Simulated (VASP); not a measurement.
A run of VASP 6.6.1:

INCAR

```
SYSTEM = MgSe
PREC = Accurate
ENCUT = 520
EDIFF = 1E-7
ISMEAR = 0
SIGMA = 0.02
LREAL = .FALSE.
LASPH = .TRUE.
NELM = 100
ALGO = Normal
ISIF = 2
LWAVE = .FALSE.
LCHARG = .FALSE.
GGA = PS
NBANDS = 16
```

File KPOINTS:

```
regular mesh
0
G
  9 9 4
  0 0 0
```

Contents of POSCAR:

```
MgSe
1.0
    4.2363689926      0.0000000000      0.0000000000
   -2.1181844963      3.6688031674      0.0000000000
    0.0000000000      0.0000000000      6.7385300765
Mg Se
2 2
Direct
    0.6666666700      0.3333333300      0.4616376986
    0.3333333300      0.6666666700      0.9616376986
    0.6666666700      0.3333333300      0.9133623014
    0.3333333300      0.6666666700      0.4133623014
```

Potentials or basis: VASP PAW PBE potentials, release 64 (Mg, Se).

The run is started by

```console
$ cat potpaw_PBE.64/Mg/POTCAR potpaw_PBE.64/Se/POTCAR > POTCAR
$ mpirun -np 1 vasp_std > vasp.out
```

Hardware: 1 thread of AMD EPYC 9R45 96-Core Processor (Zen 5), on a shared host.

Question: How long does it take, and how much memory?

Answer: Wall time 37 s on 1 thread of AMD EPYC 9R45 96-Core Processor (Zen 5), with other jobs on the host, peak memory 0.21 GiB. Counts: scf iterations 14, k points 36.
